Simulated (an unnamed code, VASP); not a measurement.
# Cu3O2 in VASP and in the unnamed code

```
CELL_PARAMETERS angstrom
-2.02298 2.02298 3.67362
2.02298 -2.02298 3.67362
2.02298 2.02298 -3.67362
ATOMIC_POSITIONS crystal
Cu 0.00865 0.01412 0.02382
Cu 0.73048 0.24780 0.48821
Cu 0.26341 0.75718 0.50910
O 0.50493 0.99627 0.50101
O 0.00846 0.50308 0.50020
```

Change from the starting cell: atoms moved at random, drawn with an rms of 0.05 Å.

Alike in both runs: task single point; functional PBEsol; k mesh 9 × 9 × 9; occupations fermi-dirac, width 0.05 eV; no spin polarisation.

|  | VASP | unnamed code |
| --- | --- | --- |
| version | VASP 6.6.1 | unnamed code |
| potentials or method | VASP PAW PBE potentials, release 64 (Cu, O) | unnamed-code PAW |
| plane-wave cutoff (eV) | 520 | 420 |
| valence electrons in the cell | 45 | 69 |

```csv
,VASP,unnamed code,unnamed code less VASP
gap on the k mesh at the Fermi level (eV),none,none,-
pressure (GPa),-4.6,-5.4,-0.80
largest component of the traceless stress (GPa),1.36,2.12,+0.766
rms of the force components (eV/Å),0.452,0.435,-0.0165
```

Atom by atom the forces differ by 0.017 eV/Å (rms over components). A gap of «none» marks a metal or a gap that the smearing closes. With one functional, cell and mesh, what is left measures potentials, basis and numerics. The two sets of potentials don't hold the same shells in valence.

Caveats: an odd number of electrons without spin polarisation forces a metal; a magnetic or distorted state may lie lower; the run has no spin polarisation; semilocal functionals often make such compounds metallic where correlation or magnetic order opens a gap, which also shifts bond lengths; the PAW data sets were made with another functional, which shifts forces and pressure a little (VASP); the pressure holds a Pulay correction of +0.5 GPa for the finite cutoff (unnamed code); the PAW data sets come from PBE, with cores solved anew for the run's functional, which leaves a small shift of forces and pressure (unnamed code).

Run times:

- unnamed code: 63 s of wall time on 1 thread of an Intel Xeon at 2.3 GHz, started by `dft run input.yaml --threads 1 --pin off --max-ram 3584MiB --backend cpu --events-out ev --progress --plain --runs-dir out`.

Each run was timed once on a shared host, so it is rough. A run may also have computed things that aren't shown. The unnamed code was a development build.
